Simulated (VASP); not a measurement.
# InTe (Fm-3m) in VASP: a series of runs

The runs below take InTe through single point, relaxation of cell and atoms, with PBE.

All numbers are computed with VASP 6.6.1; they aren't measurements. Logs are shortened: lines on timing, memory, paths and dates and some standing lists are left out, and cuts for length are marked.

## 1. The crystal as given

The structure is cubic, space group Fm-3m (No. 225). Conventional cell: a = 6.160 Å, b = 6.160 Å, c = 6.160 Å, α = 90.00°, β = 90.00°, γ = 90.00°. Around In (site symmetry m-3m) lie 6 Te at 3.08 Å. Te (site symmetry m-3m) is surrounded by 6 In at 3.08 Å.

## 2. Single point, PBE

Input file INCAR:

```
ALGO     = Normal         # electronic algorithm
EDIFF    = 1E-6           # SCF threshold, eV
ENCUT    = 520            # plane-wave cutoff, eV
GGA      = PE             # functional
ISIF     = 2              # what is computed and relaxed
ISMEAR   = 0              # smearing method
LASPH    = T              # aspherical terms in the spheres
LCHARG   = T              # write CHGCAR
LELF     = T              # ELF
LREAL    = F              # projectors in reciprocal space
LVHAR    = T            
LWAVE    = F              # write WAVECAR
NBANDS   = 16             # bands
NELM     = 100            # most SCF steps
PREC     = Accurate       # precision mode
SIGMA    = 0.1            # smearing width, eV
```

Input file KPOINTS:

```
k-points
0
Gamma
  6 6 6
```

Input file POSCAR:

```
InTe
1.0
    0.0000000000      3.0800000000      3.0800000000
    3.0800000000      0.0000000000      3.0800000000
    3.0800000000      3.0800000000      0.0000000000
In Te
1 1
Direct
    0.0000000000      0.0000000000      0.0000000000
    0.5000000000      0.5000000000      0.5000000000
```

Potentials or basis: VASP PAW PBE potentials, release 64 (In_d, Te).

Command:

```bash
cat potpaw_PBE.64/In_d/POTCAR potpaw_PBE.64/Te/POTCAR > POTCAR
mpirun -np 1 vasp_std > vasp.out
```

OUTCAR:

```text
EDIFF = 1E-6
   ENCUT = 520
   GGA = PE
   ISIF = 2
   ISMEAR = 0
   LASPH = T
   LREAL = F
   NELM = 100
   PREC = Accurate

 ion  position               nearest neighbor table
   1  0.000  0.000  0.000-   2 3.08   2 3.08   2 3.08   2 3.08   2 3.08   2 3.08
   2  0.500  0.500  0.500-   1 3.08   1 3.08   1 3.08   1 3.08   1 3.08   1 3.08

  LATTYP: Found a face centered cubic cell.
 ALAT       =     6.1600000000

  Lattice vectors:

 A1 = (   0.0000000000,   3.0800000000,   3.0800000000)
 A2 = (   3.0800000000,   0.0000000000,   3.0800000000)
 A3 = (   3.0800000000,   3.0800000000,   0.0000000000)

Analysis of symmetry for initial positions (statically):
=====================================================================
 Subroutine PRICEL returns:
 Original cell was already a primitive cell.

 Routine SETGRP: Setting up the symmetry group for a
 face centered cubic supercell.

 Subroutine GETGRP returns: Found 48 space group operations
 (whereof 48 operations were pure point group operations)
 out of a pool of 48 trial point group operations.

The static configuration has the point symmetry O_h .

Analysis of symmetry for dynamics (positions and initial velocities):
=====================================================================
 Subroutine PRICEL returns:
 Original cell was already a primitive cell.

 Routine SETGRP: Setting up the symmetry group for a
 face centered cubic supercell.

 Subroutine GETGRP returns: Found 48 space group operations
 (whereof 48 operations were pure point group operations)
 out of a pool of 48 trial point group operations.

The dynamic configuration has the point symmetry O_h .

 Subroutine INISYM returns: Found 48 space group operations
 (whereof 48 operations are pure point group operations),
 and found     1 'primitive' translations

----------------------------------------------------------------------------------------

                                     Primitive cell

  volume of cell :      58.4362

  direct lattice vectors                    reciprocal lattice vectors
     0.000000000  3.080000000  3.080000000    -0.162337662  0.162337662  0.162337662
     3.080000000  0.000000000  3.080000000     0.162337662 -0.162337662  0.162337662
     3.080000000  3.080000000  0.000000000     0.162337662  0.162337662 -0.162337662

  length of vectors
[... 70 lines left out ...]
   LASPH  =      T    aspherical Exc in radial PAW
   ENCUT  =  520.0 eV  38.22 Ry    6.18 a.u.   8.10  8.10  8.10*2*pi/ulx,y,z
   NELM   =    100;   NELMIN=  2; NELMDL= -5     # of ELM steps
   EDIFF  = 0.1E-05   stopping-criterion for ELM
   LREAL  =      F    real-space projection
   EDIFFG = 0.1E-04   stopping-criterion for IOM
   NSW    =      0    number of steps for IOM
   IBRION =     -1    ionic relax: 0-MD 1-quasi-New 2-CG
   NFREE  =      0    steps in history (QN), initial steepest desc. (CG)
   ISIF   =      2    stress and relaxation
   ISYM   =      2    0-nonsym 1-usesym 2-fastsym
   POTIM  = 0.5000    time-step for ionic-motion
   TEBEG  =    0.0;   TEEND  =   0.0 temperature during run
   PSTRESS=    0.0 pullay stress
   NELECT =      19.0000    total number of electrons
   NUPDOWN=      -1.0000    fix difference up-down
   EMIN   =  10.00;   EMAX   =-10.00  energy-range for DOS
   EFERMI =   0.00;   METHOD = LEGACY
   ISMEAR =     0;   SIGMA  =   0.10  broadening in eV -4-tet -1-fermi 0-gaus
   EFERMI_NEDOS =   21; number of points for ismear=-14 and -15
   IALGO  =     38    algorithm
   IMIX   =      4    mixing-type and parameters
     AMIX     =   0.40;   BMIX     =  1.00
     AMIX_MAG =   1.60;   BMIX_MAG =  1.00
  volume/ion in A,a.u.               =      29.22       197.17
  Fermi-wavevector in a.u.,A,eV,Ry     =   1.125724  2.127310 17.242049  1.267255
  Thomas-Fermi vector in A             =   2.262403
   LORBIT       =      0    0 simple, 1 ext, 2 COOP (PROOUT), +10 PAW based schemes
   GGA     = PE    functional components
   LHFCALC =     F    Hartree Fock is set to
   AEXX    =    0.0000 exact exchange contribution
   IVDW    =     0    specifies the selected vdW correction
   LEPSILON=     F    determine dielectric tensor
   LRPA    =     F    only Hartree local field effects (RPA)
 non-spin polarized calculation
 Gauss-broadening in eV      SIGMA  =   0.10
  energy-cutoff  :      520.00
  volume of cell :       58.44
 maximum number of plane-waves:      1591
   NGX = 17   NGY = 17   NGZ = 17

 number of electron      19.0000007 magnetization

 Free energy of the ion-electron system (eV)
  ---------------------------------------------------
  ext. energy  EPLUGINS =         0.00000000
  ---------------------------------------------------
  free energy    TOTEN  =        -6.21204210 eV

  energy without entropy =       -6.19783362  energy(sigma->0) =       -6.20493786

 E-fermi :   6.8931     XC(G=0):  -9.6701

 val. band max:        6.8634166861   @ k =   0.3333   0.1667   0.0000
 cond. band min:       6.8957509219   @ k =   0.5000   0.1667   0.0000
 fundamental gap:      0.0323342358
 Fermi energy:         6.8930827212

 k-point     1 :       0.0000    0.0000    0.0000
  band No.  band energies     occupation
      1      -7.6560      2.00000
      2      -7.6560      2.00000
      3      -7.6330      2.00000
      4      -7.6330      2.00000
      5      -7.6330      2.00000
      6      -5.5738      2.00000
[... 281 lines left out ...]
      3      -7.6375      2.00000
      4      -7.6071      2.00000
      5      -7.5904      2.00000
      6      -3.7928      2.00000
[... 8 lines left out ...]
     15      16.1532      0.00000
     16      18.5651      0.00000

------------------------ aborting loop because EDIFF is reached ----------------------------------------

  FORCE on cell =-STRESS in cart. coord.  units (eV):
  Direction    XX          YY          ZZ          XY          YZ          ZX
  --------------------------------------------------------------------------------------
  -------------------------------------------------------------------------------------
  Total        1.0416457      1.0416457      1.0416457      0.0000000      0.0000000     -0.0000000
  in kB       28.5593606     28.5593606     28.5593606      0.0000000      0.0000000     -0.0000000
  external PRESSURE =      28.5593606 kB  Pullay stress =       0.0000000 kB

 VOLUME and BASIS-vectors are now :
 -----------------------------------------------------------------------------
  energy-cutoff  :      520.00
  volume of cell :       58.44
      direct lattice vectors                 reciprocal lattice vectors
     0.000000000  3.080000000  3.080000000    -0.162337662  0.162337662  0.162337662
     3.080000000  0.000000000  3.080000000     0.162337662 -0.162337662  0.162337662
     3.080000000  3.080000000  0.000000000     0.162337662  0.162337662 -0.162337662

 POSITION                                       TOTAL-FORCE (eV/Angst)
 -----------------------------------------------------------------------------------
      0.00000      0.00000      0.00000        -0.000000      0.000000      0.000000
      3.08000      3.08000      3.08000         0.000000     -0.000000     -0.000000
 -----------------------------------------------------------------------------------
    total drift:                                0.000000     -0.000000     -0.000000

  FREE ENERGIE OF THE ION-ELECTRON SYSTEM (eV)
  ---------------------------------------------------
  free  energy   TOTEN  =        -6.2120420967 eV

  energy  without entropy=       -6.1978336159  energy(sigma->0) =       -6.20493786
```

OSZICAR:

```text
N       E                     dE             d eps       ncg     rms          rms(c)
DAV:   1     0.119644814934E+03    0.11964E+03   -0.82580E+03   512   0.122E+03
DAV:   2     0.129966792105E+01   -0.11835E+03   -0.11431E+03   592   0.302E+02
DAV:   3    -0.606470491079E+01   -0.73644E+01   -0.73351E+01   664   0.734E+01
DAV:   4    -0.626077603966E+01   -0.19607E+00   -0.19605E+00   672   0.129E+01
DAV:   5    -0.626853603341E+01   -0.77600E-02   -0.77599E-02   720   0.200E+00    0.514E+00
DAV:   6    -0.621221112367E+01    0.56325E-01   -0.10849E-01   728   0.512E+00    0.300E+00
DAV:   7    -0.621160795574E+01    0.60317E-03   -0.41686E-02   768   0.212E+00    0.735E-01
DAV:   8    -0.621194033584E+01   -0.33238E-03   -0.54344E-03   688   0.101E+00    0.148E-01
DAV:   9    -0.621200493818E+01   -0.64602E-04   -0.35160E-04   744   0.228E-01    0.585E-02
DAV:  10    -0.621203594401E+01   -0.31006E-04   -0.28044E-05   592   0.368E-02    0.282E-02
DAV:  11    -0.621204242882E+01   -0.64848E-05   -0.99138E-06   664   0.318E-02    0.720E-03
DAV:  12    -0.621204209670E+01    0.33212E-06   -0.31786E-07   416   0.473E-03
   1 F= -.62120421E+01 E0= -.62049379E+01  d E =-.142085E-01
```

stdout:

```text
POSCAR found type information on POSCAR InTe
 POSCAR found :  2 types and       2 ions
 scaLAPACK will be used
 LDA part: xc-table for (Slater+PW92), standard interpolation
 POSCAR, INCAR and KPOINTS ok, starting setup
 FFT: planning ... GRIDC
 FFT: planning ... GRID_SOFT
 FFT: planning ... GRID
 WAVECAR not read
 entering main loop
```

It took 5.9 s on 1 thread of Intel Xeon 6975P-C (Granite Rapids), shared host; peak memory 0.17 GiB.

What came out:

| Item | Value |
| --- | --- |
| Free energy | -6.2120 eV |
| Pressure | 2.9 GPa |
| Band gap on the k mesh | none (metal or under the smearing width) |

Levels at points of the mesh, in eV from the Fermi level:
```csv
k point,band 7,band 8,band 9,band 10,band 11,band 12
"(0.00, 0.00, 0.00)",-2.05,-1.48,-1.48,-1.48,5.49,5.49
"(0.50, 0.00, 0.00)",-6.83,-1.22,-1.22,1.30,2.12,2.12
"(0.50, 0.50, 0.00)",-5.10,-3.84,-3.12,-3.12,2.92,7.08
```

The run has no spin-orbit coupling, so splittings on Te are missing.

## 3. Single point, PBE

This run uses another cell than the first one, of 31.06 Å³/atom, 1.063 times its volume.

Input file INCAR:

```
SYSTEM = InTe
PREC = Accurate
ENCUT = 520
EDIFF = 1E-6
ISMEAR = 0
SIGMA = 0.1
LREAL = .FALSE.
LASPH = .TRUE.
NELM = 100
ALGO = Fast
ISIF = 2
LWAVE = .FALSE.
LCHARG = .FALSE.
GGA = PE
NBANDS = 16
```

Input file KPOINTS:

```
Automatic mesh
0
G
  12 12 12
  0 0 0
```

Input file POSCAR:

```
InTe
1.0
    0.0000000000      3.1433782206      3.1433782206
    3.1433782206      0.0000000000      3.1433782206
    3.1433782206      3.1433782206      0.0000000000
In Te
1 1
Direct
    0.0000000000      0.0000000000      0.0000000000
    0.5000000000      0.5000000000      0.5000000000
```

Potentials or basis: VASP PAW PBE potentials, release 64 (In_d, Te).

Command:

```bash
cat potpaw_PBE.64/In_d/POTCAR potpaw_PBE.64/Te/POTCAR > POTCAR
mpirun -np 1 vasp_std > vasp.out
```

It took 93 s on 1 thread of AMD EPYC 7R13 (Zen 3), shared host; peak memory 0.22 GiB.

The run converged. Its results:

```yaml
Free_energy: -6.2968 eV
Pressure: 0.0 GPa
Band_gap_on_the_k_mesh: none (metal or under the smearing width)
```

Levels at points of the mesh, in eV from the Fermi level:
```tsv
k point	band 6	band 7	band 8	band 9	band 10	band 11	band 12	band 13	band 14	band 15
(0.00, 0.00, 0.00)	-12.15	-2.38	-1.45	-1.45	-1.45	5.25	5.25	5.25	5.66	5.66
(0.50, 0.00, 0.00)	-11.13	-6.55	-1.23	-1.23	1.25	1.95	2.11	2.11	8.58	9.60
(0.50, 0.50, 0.00)	-10.63	-4.78	-3.87	-2.95	-2.95	3.03	6.66	6.66	7.71	10.19
```

Spin-orbit coupling is left out, which matters for the levels of Te.

## 4. Relaxation of cell and atoms, PBE

Input file INCAR:

```
SYSTEM = InTe
ALGO = Fast
EDIFF = 1E-6
EDIFFG = -0.005
ENCUT = 600
GGA = PE
IBRION = 2
ISIF = 3
ISMEAR = 0
LASPH = .True.
LCHARG = .False.
LREAL = .False.
LWAVE = .False.
NELM = 100
NSW = 100
PREC = Accurate
SIGMA = 0.1
```

Input file KPOINTS:

```
k-points
0
Gamma
  12 12 12
  0 0 0
```

Input file POSCAR:

```
InTe
1.0
    0.0000000000      3.0800000000      3.0800000000
    3.0800000000      0.0000000000      3.0800000000
    3.0800000000      3.0800000000      0.0000000000
In Te
1 1
Direct
    0.0000000000      0.0000000000      0.0000000000
    0.5000000000      0.5000000000      0.5000000000
```

Command:

```bash
cat potpaw_PBE.64/In_d/POTCAR potpaw_PBE.64/Te/POTCAR > POTCAR
mpirun -np 1 vasp_std > vasp.out
```

Wall time 6.5 min (1 thread of AMD EPYC 7R13 (Zen 3), shared host); peak memory 0.24 GiB.

It converged, with:

- Free energy: -6.2965 eV
- Relaxed volume: 31.05 Å³/atom
- Relaxed cell: a = 4.445 Å, b = 4.445 Å, c = 4.445 Å, α = 60.00°, β = 60.00°, γ = 60.00°
- Space group after relaxing (to 0.05 Å): Fm-3m (No. 225)
- Energy gained by relaxing: 15.1 meV/atom
- Ionic steps: 19
- Pressure after relaxing: 0.0 GPa
- Band gap on the k mesh: none (metal or under the smearing width)

The path:
```csv
step,energy change (eV),largest force (eV/Å),pressure (GPa),volume (Å³)
1,0.0000,0.0000,2.81,58.44
2,-0.0291,0.0000,-0.45,62.87
3,-0.0303,0.0000,-0.14,62.11
4,-0.0302,0.0000,0.10,61.93
5,-0.0303,0.0000,0.04,62.00
6,-0.0302,0.0000,0.05,62.00
7,-0.0303,0.0000,0.08,62.01
8,-0.0303,0.0000,0.06,62.01
9,-0.0303,0.0000,0.06,62.01
10,-0.0303,0.0000,0.06,62.01
11,-0.0303,0.0000,0.06,62.01
12,-0.0303,0.0000,0.06,62.01
13,-0.0303,0.0000,0.06,62.01
14,-0.0303,0.0000,0.07,62.01
15,-0.0303,0.0000,0.07,62.01
16,-0.0303,0.0000,0.05,62.02
17,-0.0303,0.0000,0.05,62.03
18,-0.0303,0.0000,0.03,62.06
19,-0.0303,0.0000,0.00,62.11
```

Final structure:
```
In Te
1.0
     0.00000    3.14322    3.14322
     3.14322    0.00000    3.14322
     3.14322    3.14322    0.00000
In Te
1 1
Direct
  0.00000 0.00000 0.00000
  0.50000 0.50000 0.50000
```

Levels at points of the mesh, in eV from the Fermi level:
```tsv
k point	band 7	band 8	band 9	band 10	band 11	band 12	band 13
(0.00, 0.00, 0.00)	-2.38	-1.45	-1.45	-1.45	5.25	5.25	5.25
(0.50, 0.00, 0.00)	-6.55	-1.23	-1.23	1.25	1.95	2.11	2.11
(0.50, 0.50, 0.00)	-4.79	-3.87	-2.95	-2.95	3.03	6.66	6.66
```

## 5. Summary

```csv
task,cell,k mesh,cutoff (eV),gap on the mesh (eV),pressure (GPa)
single point,"Fm-3m, 29.22 Å³/atom",6 × 6 × 6,520,none,2.9
single point,"Fm-3m, 31.06 Å³/atom",12 × 12 × 12,520,none,0.0
relaxation of cell and atoms,relaxed,12 × 12 × 12,600,none,0.0
```

Alike in all rows: level PBE; potentials or basis VASP PAW PBE potentials, release 64 (In_d, Te); no spin polarisation; smearing gaussian 0.1 eV.

Absolute energies hang on the potentials; compare differences alone.
